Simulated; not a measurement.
ZrOs: strain and displacement

```yaml
crystal:
  lattice:
    - [3.26300, 0.00000, 0.00000]
    - [0.00000, 3.26300, 0.00000]
    - [0.00000, 0.00000, 3.26300]
  atoms:
    - { symbol: Zr, position: [0.50000, 0.50000, 0.50000] }
    - { symbol: Os, position: [0.00000, 0.00000, 0.00000] }
```

Atom numbers follow the list: Zr1, Os2.

Conventional cell: a = 3.263 Å, b = 3.263 Å, c = 3.263 Å, α = 90.00°, β = 90.00°, γ = 90.00°. Zr (atom 1) has 8 Os at 2.83 Å as nearest neighbours. Os (atom 2) is surrounded by 8 Zr at 2.83 Å.

The cell is COD entry 1523503, as deposited and not checked against the literature; nothing was relaxed.

No spin–orbit coupling, which matters for the heavy atoms here.

Level of theory: DFT, PBE, all-electron PAW with datasets made for the crystal, scalar-relativistic.

Numerical set-up: a Γ-centred 13×13×13 k mesh, Fermi–Dirac smearing of 0.03 eV, cutoff 460 eV (chosen by the program for this cell), no spin polarisation.

The unchanged cell is at 3.86 GPa.

In a metal, stresses and small energies carry noise from the k mesh.

x, y and z are the Cartesian axes of the cell as listed; fractional coordinates follow a strain, and an engineering shear is twice the off-diagonal strain component.

(1) With this change (z strained by -2 % at fixed volume), what becomes of the energy and stress?

## Answers

(1) Energy change +7 meV/atom; stress change (xx, yy, zz, yz, xz, xy) -2.36, -2.36, 4.69, 0.00, 0.00, 0.00 GPa, compression positive.

Of two timed runs behind this (inputs of 2 atoms), the shorter needed 21 s of wall time and the longer 49 s, on one thread of Arm Neoverse V2 or Intel Xeon 6975P-C (Granite Rapids). Launch command: `dft run input.yaml --threads 1 --pin off --max-ram 2048MiB --backend cpu --events-out ev --progress --plain --runs-dir out`. The hosts were shared, and the program was a development build.
